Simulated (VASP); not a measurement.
# EuGe2 in VASP: the effect of Hubbard term

Crystal: EuGe2.

```
CELL_PARAMETERS angstrom
4.35825 0.00000 0.00000
-2.17913 3.77436 0.00000
0.00000 0.00000 4.29063
ATOMIC_POSITIONS crystal
Eu 0.00000 0.00000 0.00000
Ge 0.33333 0.66667 0.48427
Ge 0.66667 0.33333 0.51573
```

The cell comes from a database or a generator and needn't be the stable form of this composition.

Alike in all runs:

```yaml
Program: VASP 6.6.1
Task: density of states
Functional: r2SCAN
Potentials_or_basis: VASP PAW PBE potentials, release 64 (Eu, Ge_d)
Cutoff: 520 eV
k_mesh: 5 × 5 × 5
Occupations: tetrahedron
Spin: collinear spin, ferromagnetic start
Starting_moments: "[7.0, 0.0, 0.0] μB"
Further_INCAR_settings: ALGO = Normal; EDIFF = 1e-06
```

```tsv
Hubbard term	pressure (GPa)	moment (μB)	largest force (eV/Å)
none	?	?	?
Eu f U = 2 eV	0.1	6.98	0.08
Eu f U = 3 eV	0.4	7.00	0.08
Eu f U = 4 eV	0.8	7.02	0.07
Eu f U = 5 eV	1.1	7.04	0.07
Eu f U = 6 eV	1.4	7.05	0.07
Eu f U = 8 eV	1.9	7.06	0.06
```

Task: What does the run with Hubbard term none give?

Result: Pressure -0.8 GPa; moment 6.95 μB; largest force 0.09 eV/Å.

Worked out: A straight line through the other rows of the pressure, of slope 0.304 GPa per eV, extrapolates to -0.5 GPa, against the run's -0.8. A parabola through the other rows of the moment, of slope 0.034 μB per eV there, extrapolates to 6.92 μB, against the run's 6.95. A straight line through the other rows of the largest force, of slope -0.00329 eV/Å per eV, extrapolates to 0.09 eV/Å, against the run's 0.09.

Caveats: the PAW data sets were made with another functional, which shifts forces and pressure a little; spin-orbit coupling is left out, which moves the levels of the heavy elements; tetrahedron occupations give inexact forces and stress in metals; without U or exact exchange the f levels are misplaced, which can close gaps and shift moments and volumes (some runs).

Run times: 7 timed runs behind this (inputs of 3 atoms) took 3.8 to 4.5 min of wall time each (median 4.2 min), on one MPI rank of Intel Xeon Platinum 8488C (Sapphire Rapids). Launch command: `mpirun -np 1 vasp_std > vasp.out`. The hosts were shared with other jobs.
